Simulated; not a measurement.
**Sn2Ir: the effect of target pressure**

The system is Sn2Ir.

```
Ir Sn
1.0
     0.00000    3.16900    3.16900
     3.16900    0.00000    3.16900
     3.16900    3.16900    0.00000
Ir Sn
1 2
Direct
  0.00000 0.00000 0.00000
  0.75000 0.75000 0.75000
  0.25000 0.25000 0.25000
```

Alike in all runs:

```yaml
Program: an electronic-structure code
Task: relaxation of cell and atoms
Functional: PBEsol
Potentials_or_basis: built-in PAW
Cutoff: "420 eV (not typed: the program's choice for these potentials)"
k_mesh: 7 × 7 × 7
Occupations: fermi-dirac, width 0.05 eV
Spin: no spin polarisation
```

Each run relaxes the cell or the atoms first.

```csv
target pressure,relaxed volume (Å³/atom)
0 GPa,21.25
2 GPa,20.94
5 GPa,?
10 GPa,19.93
20 GPa,18.98
30 GPa,18.22
```

What does the run with target pressure 5 GPa give?

Relaxed volume 20.52 Å³/atom.

Worked out: In Murnaghan's law V^(-B') rises as a straight line in P. The other rows fit best with B' = 4.5, V0 = 21.25 Å³/atom and B0 = 136 GPa, which gives 20.53 Å³/atom at 5 GPa, against the run's 20.52.

Caveats: the plane-wave basis is chosen anew once the cell has moved, so the energies of steps on either side of that aren't comparable; the PAW data sets come from PBE, with cores solved anew for the run's functional, which leaves a small shift of forces and pressure.

Run times: 6 timed runs behind this (PBEsol cell relaxation; inputs of 3 atoms) needed 5.4 to 8.4 s of wall time each (median 6.8 s), on 2 threads of Arm Neoverse V1. Launch command: `dft run input.yaml --threads 2 --pin off --max-ram 5632MiB --backend cpu --events-out ev --progress --plain --runs-dir out`. The hosts were shared, so the times are rough. The program was a development build.
